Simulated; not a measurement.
## LiPb: clamped-ion strain scan

Computed with DFT PBE, scalar-relativistic, plane waves, PAW. The runs took a 420 eV cutoff, a Γ-centred 14×14×14 mesh and Gaussian smearing (0.15 eV). Spin–orbit coupling is left out, which can shift energies with elements as heavy as these. No spin polarisation. Energies are free energies at this smearing, counted from the undisturbed cell; pressure is positive in compression.

Reference structure (as given, not relaxed at this level; it stands at 1.5 GPa, and it needn't be the usual structure):

```
Li Pb
1.0
     3.52200    0.00000    0.00000
     0.00000    3.52200    0.00000
     0.00000    0.00000    3.52200
Li Pb
1 1
Direct
  0.50000 0.50000 0.50000
  0.00000 0.00000 0.00000
```

The cell is strained by ε times the Voigt pattern (1, 1, 0, 0, 0, 0) (xx, yy, zz, yz, xz, xy; engineering shear) with fractional coordinates fixed. The cell is metallic on the mesh throughout.

```
      ε  ΔE (meV/atom) stress summed along the pattern (GPa, tension positive) pressure (GPa)
-0.0200           13.3                                                    -7.01             3.2
-0.0100            5.4                                                    -4.90             2.3
 0.0000            0.0                                                    -3.02             1.5
 0.0050           -1.8                                                    -2.15             1.1
 0.0150           -3.6                                                    -0.52             0.4
```

Run times: 5 of the runs behind this (PBE single point; inputs of 2 atoms) took 2.7 to 6.5 s of wall time each (median 6.3 s), on one thread (processor not recorded). The program was a development build.
